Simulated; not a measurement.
The system is CaMn2As2.

```
CELL_PARAMETERS angstrom
4.00034 0.00000 0.00000
-2.00017 3.46439 0.00000
0.00000 0.00000 6.99554
ATOMIC_POSITIONS crystal
As 0.33333 0.66667 0.27090
As 0.66667 0.33333 0.72910
Mn 0.66667 0.33333 0.38413
Mn 0.33333 0.66667 0.61587
Ca 0.00000 0.00000 0.00000
```

The cell is a database's computed one.

* Program: an electronic-structure code
* Task: relaxation of cell and atoms
* Functional: BLYP
* Dispersion: D3(BJ)
* Potentials or basis: built-in PAW
* Cutoff: 420 eV (not typed: the program's choice for these potentials)
* k mesh: 8 × 8 × 4
* Occupations: fermi-dirac, width 0.05 eV
* Spin: collinear spin, ferromagnetic start
* Starting moments: [0.0, 0.0, 4.0, 4.0, 0.0] μB

At the start: volume 19.39 Å³/atom.

Question: How do energy, volume and symmetry change on relaxing?

Answer: It ends after 7 steps and the volume is 18.14 Å³/atom (-6.4 %); space group P-3m1 (No. 164, to 0.05 Å); moment 4.53 μB per cell.

The path:
| step | energy change (eV) | largest force (eV/Å) | volume (Å³) |
| --- | --- | --- | --- |
| 1 | 0.0000 | 0.1069 | 96.95 |
| 2 | -0.0695 | 0.3440 | 90.79 |
| 3 | -0.0865 | 0.1114 | 90.47 |
| 4 | -0.0875 | 0.0076 | 90.77 |
| 5 | -0.0875 | 0.0138 | 90.73 |
| 6 | -0.0875 | 0.0003 | 90.71 |
| 7 | -0.0866 | 0.0003 | 90.71 |

Final structure:
```
CELL_PARAMETERS angstrom
3.90483 0.00000 0.00000
-1.95241 3.38168 0.00000
0.00000 0.00000 6.86930
ATOMIC_POSITIONS crystal
As 0.33333 0.66667 0.26597
As 0.66667 0.33333 0.73403
Mn 0.66667 0.33333 0.38624
Mn 0.33333 0.66667 0.61376
Ca 0.00000 0.00000 0.00000
```

Caveat: the plane-wave basis is chosen anew once the cell has moved, so the energies of steps on either side of that aren't comparable; only a ferromagnetic start was run, and an antiferromagnetic order may lie lower in energy; pairwise dispersion overbinds metals, which lowers pressure and volume; the PAW data sets come from PBE, with cores solved anew for the run's functional, which leaves a small shift of forces and pressure.

Timing: the BLYP+D3(BJ) cell relaxation behind this (5 atoms in its input) took 50 s of wall time on 2 threads of Intel Xeon Platinum 8488C (Sapphire Rapids), with a peak memory of 0.66 GiB. The command was `dft run input.yaml --threads 2 --pin off --max-ram 5632MiB --backend cpu --events-out ev --progress --plain --runs-dir out`. The host was shared with other jobs. The program was a development build.
